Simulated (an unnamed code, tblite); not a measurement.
## A script for BaO (GFN2-xTB)

These are simulated results from tblite 0.8.0, not measurements. The cell began as a database structure and was relaxed with r2SCAN in plane waves (unnamed code). All runs are without spin polarisation.

It is hexagonal, P6_3/mmc (No. 194); conventional cell a = 3.787 Å, c = 6.617 Å, 20.54 Å³ an atom. Ba has 6 O at 2.74 Å; O has 6 Ba at 2.74 Å.

tblite solves periodic systems at the zone centre alone, so the script builds a cluster of 3×3×2 conventional cells (72 atoms), which folds in a coarse mesh of k points.

run.py reads:

```python
import json
from ase import Atoms
from ase.build import make_supercell
from ase.units import Bohr, GPa, Hartree
from tblite.interface import Calculator

atoms = Atoms(['Ba', 'Ba', 'O', 'O'],
              cell=[[3.786757, 0.0, 0.0], [-1.893378, 3.279428, -0.0], [0.0, -0.0, 6.616731]],
              scaled_positions=[[0.333333, 0.666667, 0.25], [0.666667, 0.333333, 0.75], [-0.0, -0.0, 0.5], [-0.0, -0.0, -0.0]],
              pbc=True)
cluster = make_supercell(atoms, [[3, 0, 0], [0, 3, 0], [0, 0, 2]])
calc = Calculator('GFN2-xTB', cluster.numbers, cluster.positions / Bohr, lattice=cluster.cell[:] / Bohr, periodic=cluster.pbc)
calc.set('temperature', 0.02 / Hartree)
calc.set('max-iter', 150)
res = calc.singlepoint()
levels = res.get('orbital-energies') * Hartree
nv = round(res.get('orbital-occupations').sum() / 2)
cells = len(cluster) // len(atoms)
out = {'energy_per_cell': res.get('energy') * Hartree / cells, 'homo': levels[nv - 1], 'lumo': levels[nv],
       'stress': (-res.get('virial') * Hartree / cluster.get_volume() / GPa).tolist(), 'charges': res.get('charges')[:len(atoms)].tolist(), 'electrons': 2 * nv / cells}
json.dump(out, open('results.json', 'w'))
for key, value in out.items():
    print(key, value)
```

Command: `python run.py`.

Output:

```
------------------------------------------------------------
  cycle        total energy    energy error   density error
------------------------------------------------------------
      1     -135.1952095878  -1.3530083E+02   5.5070602E-01
      2     -128.7519646943   6.4432449E+00   4.8806399E-01
      3     -151.9790530395  -2.3227088E+01   2.9184813E-01
      4     -159.2480303927  -7.2689774E+00   3.2927554E-01
      5     -162.2534718975  -3.0054415E+00   1.8937223E-01
      6     -165.3769776410  -3.1235057E+00   8.3641721E-02
      7     -164.8039307799   5.7304686E-01   8.5523843E-02
      8     -164.9903138899  -1.8638311E-01   8.5043437E-02
      9     -165.7752747140  -7.8496082E-01   2.9865026E-02
     10     -165.8116590808  -3.6384367E-02   1.6163809E-02
     11     -165.7993214943   1.2337587E-02   1.0940927E-02
     12     -165.7810544422   1.8267052E-02   1.4819295E-02
     13     -165.7816353260  -5.8088383E-04   1.4705478E-02
     14     -165.7724775640   9.1577621E-03   1.6538536E-02
     15     -165.7751241122  -2.6465482E-03   1.6036092E-02
     16     -165.7950464908  -1.9922379E-02   1.1996329E-02
     17     -165.8024302026  -7.3837118E-03   1.0038314E-02
     18     -165.8042926310  -1.8624285E-03   9.4022615E-03
     19     -165.8043814332  -8.8802175E-05   9.3598140E-03
     20     -165.8048521808  -4.7074754E-04   9.2267627E-03
     21     -165.8064736955  -1.6215148E-03   8.4910603E-03
     22     -165.8073852381  -9.1154255E-04   8.0006486E-03
     23     -165.8075879860  -2.0274787E-04   7.8854359E-03
     24     -165.8089052026  -1.3172166E-03   7.1267741E-03
     25     -165.8093216992  -4.1649665E-04   6.8671705E-03
     26     -165.8091993641   1.2233510E-04   6.9284372E-03
     27     -165.8098328273  -6.3346321E-04   6.4961800E-03
     28     -165.8110100331  -1.1772057E-03   5.8289516E-03
     29     -165.8136886784  -2.6786453E-03   3.9005906E-03
     30     -165.8150739268  -1.3852484E-03   2.2383779E-03
     31     -165.8150890272  -1.5100375E-05   2.1987426E-03
     32     -165.8156235399  -5.3451273E-04   1.0735228E-03
     33     -165.8157049990  -8.1459130E-05   3.3796978E-04
     34     -165.8157072307  -2.2316915E-06   2.5857015E-04
     35     -165.8157075035  -2.7275118E-07   2.3661571E-04
     36     -165.8157072569   2.4658061E-07   2.6611930E-04
     37     -165.8157072706  -1.3690993E-08   2.6263227E-04
     38     -165.8157084174  -1.1467888E-06   1.8478081E-04
     39     -165.8157085166  -9.9249888E-08   1.7431103E-04
     40     -165.8157085044   1.2207494E-08   1.7922287E-04
     41     -165.8157085891  -8.4667789E-08   1.6163398E-04
     42     -165.8157086129  -2.3800368E-08   1.5010416E-04
     43     -165.8157084754   1.3748465E-07   1.9149510E-04
     44     -165.8157085217  -4.6327699E-08   1.8510889E-04
     45     -165.8157086616  -1.3985883E-07   1.3960017E-04
     46     -165.8157087104  -4.8840690E-08   1.2987637E-04
     47     -165.8157087135  -3.0527190E-09   1.0247727E-04
     48     -165.8157088476  -1.3413242E-07   7.2092323E-05
     49     -165.8157088696  -2.1934198E-08   6.8153977E-05
     50     -165.8157088612   8.3234681E-09   6.8298829E-05
     51     -165.8157088776  -1.6408961E-08   6.4949281E-05
     52     -165.8157088799  -2.2145343E-09   6.4523060E-05
     53     -165.8157088784   1.5017179E-09   6.4775810E-05
     54     -165.8157088838  -5.4034786E-09   6.3339545E-05
     55     -165.8157088939  -1.0138081E-08   6.0769224E-05
     56     -165.8157088939  -1.6115109E-11   6.0326818E-05
     57     -165.8157088981  -4.1863757E-09   5.7720972E-05
     58     -165.8157088998  -1.6707986E-09   5.7288246E-05
     59     -165.8157088837   1.6030668E-08   5.7350856E-05
     60     -165.8157088900  -6.2537140E-09   5.4926912E-05
     61     -165.8157089015  -1.1517670E-08   5.0575239E-05
     62     -165.8157088995   2.0467041E-09   5.2873630E-05
     63     -165.8157089055  -6.0807963E-09   5.0601351E-05
     64     -165.8157089070  -1.4841817E-09   4.9835330E-05
     65     -165.8157089103  -3.2680134E-09   4.8890754E-05
     66     -165.8157089162  -5.9141030E-09   4.1824335E-05
     67     -165.8157089176  -1.3826593E-09   4.1388349E-05
     68     -165.8157089231  -5.4573377E-09   3.6541080E-05
     69     -165.8157089334  -1.0346554E-08   3.0758814E-05
     70     -165.8157089371  -3.7345274E-09   2.8972050E-05
     71     -165.8157089407  -3.5235814E-09   2.8831901E-05
     72     -165.8157089473  -6.6282553E-09   2.6316330E-05
     73     -165.8157089473  -5.0761173E-11   2.6287338E-05
     74     -165.8157089479  -5.9625904E-10   2.7126473E-05
     75     -165.8157089576  -9.6222550E-09   2.1886898E-05
     76     -165.8157089630  -5.3933604E-09   1.8618757E-05
------------------------------------------------------------

energy_per_cell -250.67084808305603
homo -12.965273741861559
lumo -12.805308603565779
stress [[-12.532310243999936, -0.0001458440841372207, 3.828183498219195e-07], [-0.00014584408413686846, -12.532477278344484, -1.6033496706131427e-06], [3.828183499206224e-07, -1.6033496707764121e-06, -15.507735618792317]]
charges [0.4519916221127156, 0.451967880891474, -0.4519937291909577, -0.4520018049709704]
electrons 16.0
```

The cycle table is in hartree for the whole cluster, and the lines after it are in eV (the energy for one cell). The printed stress is in GPa and positive in compression, and the pressure is its mean diagonal.

GFN2-xTB gives a gap of 0.16 eV. On the same cell, plane-wave PBE (unnamed code, 12×12×4 k points and the special points) gives a gap of 2.53 eV and r2SCAN a gap of 2.90 eV; on shared hosts these took about 5.4 and 13 core-seconds on the 4-atom cell. Spin-orbit coupling, left out in all these runs, can cut or reorder the gap by tenths of an eV, up to about 1 eV with Pb or Bi. xTB was fitted to molecules, so gaps, charges and pressures of solids can be far off, and the gap also depends on the size of the cluster.

The same script was run on cells scaled at fixed shape and fractional coordinates:

| volume (Å³/atom) | energy (meV/atom) | pressure (GPa, positive in compression) | gap (eV) |
| --- | --- | --- | --- |
| 18.08 | -198.0 | -12.20 | 0.03 |
| 19.31 | -101.9 | -12.99 | 0.05 |
| 20.54 | 0.0 | -13.52 | 0.16 |
| 21.77 | 105.2 | -13.86 | 0.22 |
| 23.01 | 212.2 | -13.94 | 0.23 |

The minimum lies beyond the smallest of these volumes.

xTB was fitted mostly to molecules, and a small cluster samples few k points, so gaps, pressures and kinks along a curve can be far from a solid's.

The runs are scalar-relativistic, without spin-orbit coupling.
